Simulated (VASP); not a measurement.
# Ga2O3 in VASP: single point with PBEsol

Aim: the single point of Ga2O3 with PBEsol.

All numbers are computed with VASP 6.6.1; they aren't measurements. Logs are shortened: lines on timing, memory, paths and dates and some standing lists are left out, and cuts for length are marked.

**1. Starting point**

The cell holds a slab with vacuum, 30 atoms: a = 3.049 Å, b = 6.324 Å, c = 30.703 Å, α = 90.00°, β = 90.00°, γ = 103.95°.

**2. Single point, PBEsol**

INCAR

```
PREC = Accurate ; ENCUT = 520
EDIFF = 1E-7 ; ISMEAR = 0
SIGMA = 0.03 ; LREAL = Auto
LASPH = T ; NELM = 80
ALGO = Normal ; ISIF = 2
LWAVE = F ; LCHARG = F
LDIPOL = T ; IDIPOL = 3
DIPOL = 0.5 0.5 0.500 ; GGA = PS
LVHAR = T ; LVACPOTAV = T
ICORELEVEL = 1 ; LUSENCCL = F
```

KPOINTS

```
regular mesh
0
Gamma
  9 5 1
```

POSCAR

```
Ga2O3
1.0
    3.0491480000      0.0000000000      0.0000000000
   -1.5245740000      6.1372189100      0.0000000000
    0.0000000000      0.0000000000     30.7028017600
O Ga
18 12
Direct
    0.9593741000      0.9187482000      0.2442773800
    0.6448266700      0.2896533400      0.2712505100
    0.3346187200      0.6692374500      0.3045639000
    0.0023144000      0.0046288100      0.3276716500
    0.6921064600      0.3842129200      0.3609850400
    0.3775590300      0.7551180600      0.3879581700
    0.0716851400      0.1433702800      0.4281596100
    0.7571377100      0.5142754200      0.4551327400
    0.4469297700      0.8938595300      0.4884461300
    0.1146254500      0.2292508900      0.5115538700
    0.8044175000      0.6088350000      0.5448672600
    0.4898700700      0.9797401400      0.5718403900
    0.1839961800      0.3679923700      0.6120418300
    0.8694487500      0.7388975100      0.6390149600
    0.5592408100      0.1184816200      0.6723283500
    0.2269364900      0.4538729800      0.6954361000
    0.9167285400      0.8334570900      0.7287494900
    0.6021811100      0.2043622300      0.7557226200
    0.2257617100      0.4515234300      0.2618412600
    0.4888810200      0.9777620300      0.2819456500
    0.8480521100      0.6961042200      0.3502899000
    0.1111714100      0.2223428300      0.3703942900
    0.3380727600      0.6761455100      0.4457234800
    0.6011920600      0.2023841200      0.4658278800
    0.9603631500      0.9207263100      0.5341721200
    0.2234824600      0.4469649100      0.5542765200
    0.4503838000      0.9007676000      0.6296057100
    0.7135031000      0.4270062000      0.6497101000
    0.0726742000      0.1453483900      0.7180543500
    0.3357935000      0.6715870000      0.7381587400
```

Potentials or basis: VASP PAW PBE potentials, release 64 (O, Ga_d).

On the command line:

```bash
cat potpaw_PBE.64/O/POTCAR potpaw_PBE.64/Ga_d/POTCAR > POTCAR
mpirun -np 1 vasp_std > vasp.out
```

OUTCAR:

```text
PREC = Accurate
   ENCUT = 520
   EDIFF = 1E-7
   ISMEAR = 0
   LREAL = Auto
   LASPH = T
   NELM = 80
   ISIF = 2
   GGA = PS

 ion  position               nearest neighbor table
   1  0.959  0.919  0.244-  20 1.95  20 1.95
   2  0.645  0.290  0.271-  19 1.84  19 1.84  20 1.94
   3  0.335  0.669  0.305-  19 1.87  20 2.02  21 2.08  21 2.08
   4  0.002  0.005  0.328-  22 1.87  21 2.02  20 2.08  20 2.08
   5  0.692  0.384  0.361-  22 1.84  22 1.84  21 1.94
   6  0.378  0.755  0.388-  23 1.84  21 1.95  21 1.95
   7  0.072  0.143  0.428-  22 1.84  24 1.95  24 1.95
   8  0.757  0.514  0.455-  23 1.84  23 1.84  24 1.94
   9  0.447  0.894  0.488-  23 1.87  24 2.02  25 2.08  25 2.08
  10  0.115  0.229  0.512-  26 1.87  25 2.02  24 2.08  24 2.08
  11  0.804  0.609  0.545-  26 1.84  26 1.84  25 1.94
  12  0.490  0.980  0.572-  27 1.84  25 1.95  25 1.95
  13  0.184  0.368  0.612-  26 1.84  28 1.95  28 1.95
  14  0.869  0.739  0.639-  27 1.84  27 1.84  28 1.94
  15  0.559  0.118  0.672-  27 1.87  28 2.02  29 2.08  29 2.08
  16  0.227  0.454  0.695-  30 1.87  29 2.02  28 2.08  28 2.08
  17  0.917  0.833  0.729-  30 1.84  30 1.84  29 1.94
  18  0.602  0.204  0.756-  29 1.95  29 1.95
  19  0.226  0.452  0.262-   2 1.84   2 1.84   3 1.87
  20  0.489  0.978  0.282-   2 1.94   1 1.95   1 1.95   3 2.02   4 2.08   4 2.08
  21  0.848  0.696  0.350-   5 1.94   6 1.95   6 1.95   4 2.02   3 2.08   3 2.08
  22  0.111  0.222  0.370-   7 1.84   5 1.84   5 1.84   4 1.87
  23  0.338  0.676  0.446-   6 1.84   8 1.84   8 1.84   9 1.87
  24  0.601  0.202  0.466-   8 1.94   7 1.95   7 1.95   9 2.02  10 2.08  10 2.08
  25  0.960  0.921  0.534-  11 1.94  12 1.95  12 1.95  10 2.02   9 2.08   9 2.08
  26  0.223  0.447  0.554-  13 1.84  11 1.84  11 1.84  10 1.87
  27  0.450  0.901  0.630-  12 1.84  14 1.84  14 1.84  15 1.87
  28  0.714  0.427  0.650-  14 1.94  13 1.95  13 1.95  15 2.02  16 2.08  16 2.08
  29  0.073  0.145  0.718-  17 1.94  18 1.95  18 1.95  16 2.02  15 2.08  15 2.08
  30  0.336  0.672  0.738-  17 1.84  17 1.84  16 1.87

  LATTYP: Found a base centered orthorhombic cell.
 ALAT       =     3.0491480000
 B/A-ratio  =     4.0255303514
 C/A-ratio  =    10.0693051830

  Lattice vectors:

 A1 = (   1.5245740000,  -6.1372189100,   0.0000000000)
 A2 = (   1.5245740000,   6.1372189100,   0.0000000000)
 A3 = (   0.0000000000,   0.0000000000,  30.7028017600)

Analysis of symmetry for initial positions (statically):
=====================================================================
 Subroutine PRICEL returns:
 Original cell was already a primitive cell.

 Routine SETGRP: Setting up the symmetry group for a
 base centered orthorhombic supercell.

 Subroutine GETGRP returns: Found  4 space group operations
 (whereof  2 operations were pure point group operations)
 out of a pool of  8 trial point group operations.

The static configuration has the point symmetry C_1h.
 The point group associated with its full space group is C_2h.

Analysis of symmetry for dynamics (positions and initial velocities):
=====================================================================
 Subroutine PRICEL returns:
 Original cell was already a primitive cell.

 Routine SETGRP: Setting up the symmetry group for a
 base centered orthorhombic supercell.

 Subroutine GETGRP returns: Found  4 space group operations
 (whereof  2 operations were pure point group operations)
 out of a pool of  8 trial point group operations.

The dynamic configuration has the point symmetry C_1h.
 The point group associated with its full space group is C_2h.

 Subroutine INISYM returns: Found  4 space group operations
 (whereof  2 operations are pure point group operations),
 and found     1 'primitive' translations

----------------------------------------------------------------------------------------

                                     Primitive cell

  volume of cell :     574.5504

  direct lattice vectors                    reciprocal lattice vectors
     3.049148000  0.000000000  0.000000000     0.327960466  0.081470126 -0.000000000
    -1.524574000  6.137218910  0.000000000     0.000000000  0.162940253  0.000000000
     0.000000000  0.000000000 30.702801760     0.000000000 -0.000000000  0.032570317

  length of vectors
     3.049148000  6.323747452 30.702801760     0.337928171  0.162940253  0.032570317

  position of ions in fractional coordinates (direct lattice)
     0.959374100  0.918748200  0.244277380
     0.644826670  0.289653340  0.271250510
     0.334618720  0.669237450  0.304563900
[... 102 lines left out ...]
      ... skipping the blow-up phase ...

 Subroutine IBZKPT returns following result:
 ===========================================

 Found     23 irreducible k-points:

 Following reciprocal coordinates:
            Coordinates               Weight
  0.000000  0.000000  0.000000      1.000000
  0.111111  0.000000  0.000000      2.000000
  0.222222  0.000000  0.000000      2.000000
  0.333333  0.000000  0.000000      2.000000
  0.444444  0.000000  0.000000      2.000000
  0.000000  0.200000  0.000000      2.000000
[... 15 lines left out ...]
 -0.222222  0.400000  0.000000      2.000000
 -0.111111  0.400000  0.000000      2.000000
   k-points           NKPTS =     23   k-points in BZ     NKDIM =     23   number of bands    NBANDS=    158
   number of dos      NEDOS =    301   number of ions     NIONS =     30
   total plane-waves  NPLWV = 276480
   dimension x,y,z NGX =    24 NGY =   48 NGZ =  240
   dimension x,y,z NGXF=    48 NGYF=   96 NGZF=  480
   ions per type =              18  12
   NGX,Y,Z   is equivalent  to a cutoff of  13.09, 12.62, 13.00 a.u.
   NGXF,Y,Z  is equivalent  to a cutoff of  26.17, 25.24, 25.99 a.u.
 SYSTEM =  unknown system
   PREC   = accura    normal or accurate (medium, high low for compatibility)
   ISTART =      0    job   : 0-new  1-cont  2-samecut
   ICHARG =      2    charge: 1-file 2-atom 10-const
   ISPIN  =      1    spin polarized calculation?
   LNONCOLLINEAR =      F non collinear calculations
   LSORBIT =      F    spin-orbit coupling
   LASPH  =      T    aspherical Exc in radial PAW
   ENCUT  =  520.0 eV  38.22 Ry    6.18 a.u.   5.67 11.76 57.09*2*pi/ulx,y,z
   NELM   =     80;   NELMIN=  2; NELMDL= -5     # of ELM steps
   EDIFF  = 0.1E-06   stopping-criterion for ELM
   LREAL  =      T    real-space projection
   EDIFFG = 0.1E-05   stopping-criterion for IOM
   NSW    =      0    number of steps for IOM
   IBRION =     -1    ionic relax: 0-MD 1-quasi-New 2-CG
   NFREE  =      0    steps in history (QN), initial steepest desc. (CG)
   ISIF   =      2    stress and relaxation
   ISYM   =      2    0-nonsym 1-usesym 2-fastsym
   POTIM  = 0.5000    time-step for ionic-motion
   TEBEG  =    0.0;   TEEND  =   0.0 temperature during run
   PSTRESS=    0.0 pullay stress
   NELECT =     264.0000    total number of electrons
   NUPDOWN=      -1.0000    fix difference up-down
   EMIN   =  10.00;   EMAX   =-10.00  energy-range for DOS
   EFERMI =   0.00;   METHOD = LEGACY
   ISMEAR =     0;   SIGMA  =   0.03  broadening in eV -4-tet -1-fermi 0-gaus
   EFERMI_NEDOS =   21; number of points for ismear=-14 and -15
   IALGO  =     38    algorithm
   IMIX   =      4    mixing-type and parameters
     AMIX     =   0.40;   BMIX     =  1.00
     AMIX_MAG =   1.60;   BMIX_MAG =  1.00
  volume/ion in A,a.u.               =      19.15       129.24
  Fermi-wavevector in a.u.,A,eV,Ry     =   1.263281  2.387256 21.713264  1.595880
  Thomas-Fermi vector in A             =   2.396646
   LORBIT       =      0    0 simple, 1 ext, 2 COOP (PROOUT), +10 PAW based schemes
   GGA     = PS    functional components
   LHFCALC =     F    Hartree Fock is set to
   AEXX    =    0.0000 exact exchange contribution
   IVDW    =     0    specifies the selected vdW correction
   LEPSILON=     F    determine dielectric tensor
   LRPA    =     F    only Hartree local field effects (RPA)
 non-spin polarized calculation
 Gauss-broadening in eV      SIGMA  =   0.03
  energy-cutoff  :      520.00
  volume of cell :      574.55
 maximum number of plane-waves:     15537
   NGX = 11   NGY = 23   NGZ =115

 dipolmoment           0.000000      0.000000      0.000000 electrons x Angstroem

 number of electron     263.9999978 magnetization

 dipolmoment           0.000000      0.000000     -0.000001 electrons x Angstroem

 Free energy of the ion-electron system (eV)
  ---------------------------------------------------
  ext. energy  EPLUGINS =         0.00000000
  ---------------------------------------------------
  free energy    TOTEN  =      -185.48880105 eV

  energy without entropy =     -185.48841214  energy(sigma->0) =     -185.48860660

 the core state eigenenergies are
   1-  1s   -504.1126
   2-  1s   -506.9460
   3-  1s   -506.0371
   4-  1s   -505.8427
   5-  1s   -505.8023
   6-  1s   -505.5945
[... 10 lines left out ...]
  17-  1s   -506.9460
[... 21 lines left out ...]
  29-  1s -10221.9948  2s  -1255.2965  2p  -1091.7601  3s   -141.7309  3p    -92.4827

  30-  1s -10224.3998  2s  -1257.7218  2p  -1094.1872  3s   -144.0097  3p    -94.7551

 E-fermi :  -0.1210     XC(G=0):  -7.0055

 val. band max:       -0.1714174905   @ k =  -0.4444   0.2000   0.0000
 cond. band min:      -0.0922542739   @ k =   0.0000   0.0000   0.0000
 fundamental gap:      0.0791632166
 Fermi energy:        -0.1210429760

 k-point     1 :       0.0000    0.0000    0.0000
  band No.  band energies     occupation
      1     -20.1701      2.00000
      2     -20.1611      2.00000
      3     -19.9353      2.00000
      4     -19.5907      2.00000
      5     -19.5065      2.00000
      6     -19.0889      2.00000
[... 3370 lines left out ...]
    143       5.4121      0.00000
    144       5.5626      0.00000
 [bands above 144 left out]

------------------------ aborting loop because EDIFF is reached ----------------------------------------

  FORCE on cell =-STRESS in cart. coord.  units (eV):
  Direction    XX          YY          ZZ          XY          YZ          ZX
  --------------------------------------------------------------------------------------
  -------------------------------------------------------------------------------------
  Total       -3.7060750     -2.1981975     -0.4041468      0.0000000     -2.0444480      0.0000000
  in kB      -10.3346711     -6.1298404     -1.1269941      0.0000000     -5.7010983      0.0000000
  external PRESSURE =      -5.8638352 kB  Pullay stress =       0.0000000 kB

 VOLUME and BASIS-vectors are now :
 -----------------------------------------------------------------------------
  energy-cutoff  :      520.00
  volume of cell :      574.55
      direct lattice vectors                 reciprocal lattice vectors
     3.049148000  0.000000000  0.000000000     0.327960466  0.081470126 -0.000000000
    -1.524574000  6.137218910  0.000000000     0.000000000  0.162940253  0.000000000
     0.000000000  0.000000000 30.702801760     0.000000000 -0.000000000  0.032570317

 POSITION                                       TOTAL-FORCE (eV/Angst)
 -----------------------------------------------------------------------------------
      1.52457      5.63856      7.50000         0.000000     -0.071473      0.764890
      1.52457      1.77767      8.32815         0.000000      1.463983     -1.292600
     -0.00000      4.10726      9.35097         0.000000     -0.872649      0.158533
     -0.00000      0.02841     10.06044         0.000000      0.396515      0.682555
      1.52457      2.35800     11.08325        -0.000000      0.028301     -0.092345
      0.00000      4.63432     11.91140         0.000000     -0.021287     -0.064737
[... 22 lines left out ...]
      0.00000      0.89203     22.04628         0.000000      1.403726      1.960626
      0.00000      4.12168     22.66354         0.000000     -0.537236     -1.617421
 -----------------------------------------------------------------------------------
    total drift:                                0.000112     -0.000406     -0.000026

  FREE ENERGIE OF THE ION-ELECTRON SYSTEM (eV)
  ---------------------------------------------------
  free  energy   TOTEN  =      -185.4888010468 eV

  energy  without entropy=     -185.4884121436  energy(sigma->0) =     -185.48860660

 vacuum level on the upper side and lower side of the slab         6.027         6.027
```

It took 23 min on 1 × NVIDIA H100 80GB with 1 thread of AMD EPYC 7R13 (Zen 3), shared host; peak memory 2.3 GiB.

What came out:

- Free energy: -185.4888 eV
- Largest force: 2.411 eV/Å
- Band gap on the k mesh: 0.08 eV, indirect (least direct gap 0.26 eV)
- Ionisation potential of the upper face: 6.20 eV

Forces on the atoms (eV/Å):
```
O    0.000 -0.071  0.765
O    0.000  1.464 -1.293
O    0.000 -0.873  0.159
O    0.000  0.397  0.683
O    0.000  0.028 -0.092
O    0.000 -0.021 -0.065
O    0.000  0.023  0.062
O    0.000  0.014 -0.014
O    0.000 -0.011 -0.013
O    0.000  0.011  0.013
O    0.000 -0.014  0.014
O    0.000 -0.023 -0.062
O    0.000  0.021  0.065
O    0.000 -0.028  0.092
O    0.000 -0.397 -0.683
O    0.000  0.873 -0.159
O    0.000 -1.464  1.293
O    0.000  0.071 -0.765
Ga   0.000  0.537  1.617
Ga   0.000 -1.404 -1.961
Ga   0.000  0.134 -0.016
Ga   0.000 -0.208  0.082
Ga   0.000  0.003  0.027
Ga   0.000 -0.016 -0.015
Ga   0.000  0.016  0.015
Ga   0.000 -0.003 -0.027
Ga   0.000  0.208 -0.082
Ga   0.000 -0.134  0.016
Ga   0.000  1.404  1.961
Ga   0.000 -0.537 -1.617
```

Levels at points of the mesh, in eV from the valence-band top:
```tsv
k point	band 128	band 129	band 130	band 131	band 132	band 133	band 134	band 135	band 136	band 137
(0.00, 0.00, 0.00)	-0.73	-0.34	-0.25	-0.18	-0.18	0.08	0.13	1.87	2.93	3.84
```

Core levels (eV, on the scale of the bands):
```
atom     levels
 1 O  1s -504.1
 2 O  1s -506.9
 3 O  1s -506.0
 4 O  1s -505.8
 5 O  1s -505.8
 6 O  1s -505.6
```

Caveat: the PAW data sets were made with another functional, which shifts forces and pressure a little.
